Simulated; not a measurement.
NaCrO2 (R-3m); free moments.

```
CELL_PARAMETERS angstrom
1.49540 0.86337 5.25411
-1.49540 0.86337 5.25411
0.00000 -1.72674 5.25411
ATOMIC_POSITIONS crystal
Na 0.50000 0.50000 0.50000
Cr 0.00000 0.00000 0.00000
O 0.26720 0.26720 0.26720
O 0.73280 0.73280 0.73280
```

The reference geometry is a structure from the Materials Project; nothing is relaxed.

Functional, mesh and filling: PBE, 11×11×11 k mesh, Fermi–Dirac smearing of 0.05 eV. LAPW is all-electron LAPW. Site moments are integrated in spheres about the atoms. Start moments (μB): Cr2 3.

The self-consistent cycle went as follows.

```csv
iteration,Harris–Foulkes energy less the last (meV),density residual (eV),M (μB),∫|m| (μB)
1,-1894.304,9.0e+00,3.0000,3.0192
2,20.457,2.9e-01,3.0000,3.0889
3,113.586,1.2e-01,3.0000,3.0483
4,-61.837,3.1e-01,3.0000,3.0369
5,-1.958,4.8e-03,3.0000,3.0477
6,2.146,1.4e-03,3.0000,3.0452
7,0.379,4.5e-05,3.0000,3.0430
8,0.024,7.3e-06,3.0000,3.0411
9,-0.001,2.1e-06,3.0000,3.0402
10,0.000,1.2e-07,3.0000,3.0399
11,0.000,1.6e-09,3.0000,3.0399
12,0.000,8.1e-12,3.0000,3.0399
```

Site moments (μB): Na1 0.00, Cr2 2.68, O3 0.03, O4 0.03. Cell moment 3.00 μB.

These are results for the start and cell typed. The real compound can order otherwise, in a larger cell, or not at all, since semilocal functionals without spin fluctuations often overstate magnetism; near a collapse of the moment, mesh and smearing move it by tens of per cent.

The run behind this (4 atoms in its input) needed 94 s (wall time) on 2 threads of Arm Neoverse V1, with a peak memory of 1.3 GiB. The command was `dft run input.yaml --threads 2 --pin off --max-ram 6144MiB --backend cpu --events-out ev --progress --plain --runs-dir out`. The host was shared, and the program was a development build.
